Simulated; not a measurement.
**C on a P site in InP**

These are results of an electronic-structure code, DFT PBE, scalar-relativistic, plane waves, PAW, not measurements. Settings: 420 eV cutoff, 2×2×2 k-mesh, Gaussian smearing of 0.02 eV, collinear spin in charge 0 alone.

Host crystal, relaxed:

```
CELL_PARAMETERS angstrom
0.00000 2.97989 2.97989
2.97989 0.00000 2.97989
2.97989 2.97989 0.00000
ATOMIC_POSITIONS crystal
In 0.00000 0.00000 0.00000
P 0.75000 0.75000 0.75000
```

Supercell of 54 atoms, rows in host cell vectors: -3 0 3; 0 -3 3; 0 0 3. Atoms relax at the host's cell from a start displaced at random by 0.06 Å near the defect, so other minima may exist. The cell is small, so energies carry finite-size errors of tenths of an eV. The host's Kohn–Sham gap is 0.44 eV. Atoms are taken from and returned to the elements' standard states. Charged cells are corrected for image charges with the computed static dielectric tensor (mean 15.1) and aligned with the host's potential at far atoms (alignment terms reach 0.07 eV). No band-filling term is added, and the Fermi level counts from the host's valence band top.

Starting moments were lost in some runs.

Defect: C on a P site set at (0.750, 0.750, 0.750) of the host cell. Before relaxation its nearest neighbours are 4 In at 2.58 Å.

```tsv
charge	E_f at the valence band top (eV)	over the neutral state (eV)	moment (μB)	largest move (Å)	atoms near the site
0	3.52	0.00	0.00	0.32	1 In at 2.26 Å, 3 In at 2.27 Å
-1	3.61	0.09	0.00	0.32	4 In at 2.26 Å
```

Among the charges computed the stable one is 0 at the valence band top, changing to -1 at 0.09 eV. In charge 0 the cell has partly filled bands: a level of the defect may be part filled, the carrier may sit in the host's bands, or levels may cross between the k points, so transitions that involve it are doubtful.

Cost: 3 runs of about 78 core-minutes in all, on Intel Xeon Platinum 8488C (Sapphire Rapids) (shared hosts).